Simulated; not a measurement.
**ScAg: strong compression**

An exercise on one series of results from a longer session: the logs are not shown, and one member is left open.

Computed with an electronic-structure code (DFT PBE, with the methods named in each step, unless a step's input says otherwise).

## Starting point

It takes space group Pm-3m (No. 221, cubic). The conventional cell has a = 3.421 Å, b = 3.421 Å, c = 3.421 Å, α = 90.00°, β = 90.00°, γ = 90.00°. Sc (site symmetry m-3m) has 8 Ag at 2.96 Å as nearest neighbours. Ag (site symmetry m-3m) has 8 Sc at 2.96 Å as nearest neighbours.

Coordinates:

```
CELL_PARAMETERS angstrom
3.42110 0.00000 0.00000
0.00000 3.42110 0.00000
0.00000 0.00000 3.42110
ATOMIC_POSITIONS crystal
Sc 0.50000 0.50000 0.50000
Ag 0.00000 0.00000 0.00000
```

Whether this phase is the stable one at these pressures isn't tested.

Atoms are numbered in the order of the input: Sc1, Ag2.

Set-up of the first run:

input.yaml reads:

```yaml
crystal:
  lattice:
    - [3.42110253, 0.0, 0.0]
    - [0.0, 3.42110253, 0.0]
    - [0.0, 0.0, 3.42110253]
  atoms:
    - { symbol: Sc, position: [0.5, 0.5, 0.5] }
    - { symbol: Ag, position: [0.0, 0.0, 0.0] }
kpoints:
  mp_grid: { grid: [11, 11, 11] }
  band_path:
    path:
      - [0.0, 0.0, 0.0]
      - [0.0, 0.5, 0.0]
      - [0.5, 0.5, 0.0]
      - [0.0, 0.0, 0.0]
      - [0.5, 0.5, 0.5]
      - [0.0, 0.5, 0.0]
      - [0.5, 0.5, 0.5]
      - [0.5, 0.5, 0.0]
    npoints: 14
scf:
  occupations: { method: fermi_dirac, width: 0.05 }
hamiltonian:
  xc: pbe
  pseudopotentials: { kind: all_electron, lapw: { basis_error: 0.001 } }
output:
  forces: true
  stress: true
  eigenvalues: true
  populations: true
```

Command:

```bash
$ dft run input.yaml --threads 1 --pin off --max-ram 2048MiB --backend cpu --events-out ev --progress --plain --runs-dir out
```

Among the steps run: The reference volume, LAPW; Volume scaled by 1, norm-conserving; Volume scaled by 0.6, LAPW; Volume scaled by 0.55, LAPW; Volume scaled by 0.4, LAPW; Volume scaled by 0.4, crystal datasets.

One table of the session follows, with a row left open; its other results are not shown here.

```
          method  volume over the first  volume (Å³/atom)  pressure (GPa)
            LAPW                      1            20.020            1.17
            LAPW                    0.6            12.012          132.17
            LAPW                   0.55            11.011          183.30
            LAPW                    0.4             8.008          516.41
             PAW                      1            20.020            1.17
             PAW                    0.6                 ?               ?
             PAW                   0.55            11.011          183.42
             PAW                    0.4             8.008          516.11
crystal datasets                    0.4             8.008          516.42
 norm-conserving                      1            20.020            1.21
```

Q: Estimate the row for PAW, 0.6 from the others.

The run gave: volume (Å³/atom): 12.012; pressure (GPa): 132.27.

Caveats from the session: Warnings in the runs' records: gradients without spin orbit, crystal datasets made.

Run times: 10 timed runs behind this (inputs of 2 atoms) took 3.1 to 18 s of wall time each (median 8.9 s), on one thread of Arm Neoverse V2. The hosts were shared with other jobs. The program was a development build.
